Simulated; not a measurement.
Li2S with Te replacing S: gradients before and after relaxing the atoms

Start: a supercell of Li2S (antifluorite type, Fm-3m) built from a computed structure from the Materials Project (it need not be an observed phase), with all atoms left at the host's positions.

```cif
data_Li16TeS7
_symmetry_space_group_name_H-M 'Fm-3m'
_symmetry_Int_Tables_number 225
_cell_length_a 11.3407
_cell_length_b 11.3407
_cell_length_c 11.3407
_cell_angle_alpha 90.000
_cell_angle_beta 90.000
_cell_angle_gamma 90.000
loop_
_atom_site_label
_atom_site_type_symbol
_atom_site_symmetry_multiplicity
_atom_site_Wyckoff_symbol
_atom_site_fract_x
_atom_site_fract_y
_atom_site_fract_z
Li1 Li 32 f 0.3750 0.3750 0.3750
Li4 Li 32 f 0.8750 0.6250 0.6250
Te Te 4 a 0.0000 0.0000 0.0000
S18 S 24 d 0.2500 0.2500 0.0000
S24 S 4 b 0.5000 0.5000 0.5000
```

One atom of each set is listed; the run and its k-mesh use a cell of 24 atoms with edges of 8.02, 8.02, 8.02 Å.

Level of theory: DFT, PBE, plane waves and PAW, scalar-relativistic, 420 eV cutoff, Γ-centred 3×3×3 k-points, Fermi–Dirac smearing 0.01 eV.

The largest force at the start is 0.99 eV/Å. Relaxing the ions at fixed cell moves them by 0.138 Å at most (atom 4, Li) and 0.080 Å rms.

```csv
site,moved (Å),first shell before,first shell after,V_zz before (10²¹ V/m²),η before
Li4,0.138,"1 Te at 2.46 Å, 3 S at 2.46 Å","3 S at 2.41 Å, 1 Te at 2.59 Å; also 3 Li at 2.77 Å",0.036,0.00
Te,0.000,8 Li at 2.46 Å,8 Li at 2.59 Å,0.00,–
S18,0.000,8 Li at 2.46 Å,8 Li at 2.41–2.46 Å,0.11,0.91
```

(1) How do the gradients change?

## Answers

(1) 

```tsv
site	V_zz after	η after	change of V_zz
Li4	0.047	0.00	+0.01
Te	0.00	–	0.00
S18	-1.82	0.39	-1.93
```

The largest change of V_zz is on S18, from 0.11 to -1.82. Where |V_zz| stays above 0.1, η moves most on S18, from 0.91 to 0.39. V_zz changes sign on S18 (same axis). Other sites with |V_zz| of 0.02 or less aren't listed.

The defect repeats with the cell of 24 atoms, so it feels its images: sites between two images don't show the values beside a lone defect, and zeros or small values of η there can come from the images' arrangement. Without spin–orbit coupling the gradients at and beside Te can be off by some per cent, at some sites by more.
Before: The neighbours have not yet relaxed around the defect (largest force 0.99 eV/Å), so a real crystal will differ.
After: The relaxation keeps the site symmetry m-3m of the start, so the impurity can't leave its site; a start off the site could end lower.

Run times: of two timed runs behind this (inputs of 24 atoms), the shorter took 18 s of wall time and the longer 41 s, on one thread of Arm Neoverse V1. Launch command: `dft run input.yaml --threads 1 --pin off --max-ram 2560MiB --backend cpu --events-out ev --progress --plain --runs-dir out`. The machines were shared with other jobs. The program was a development build.
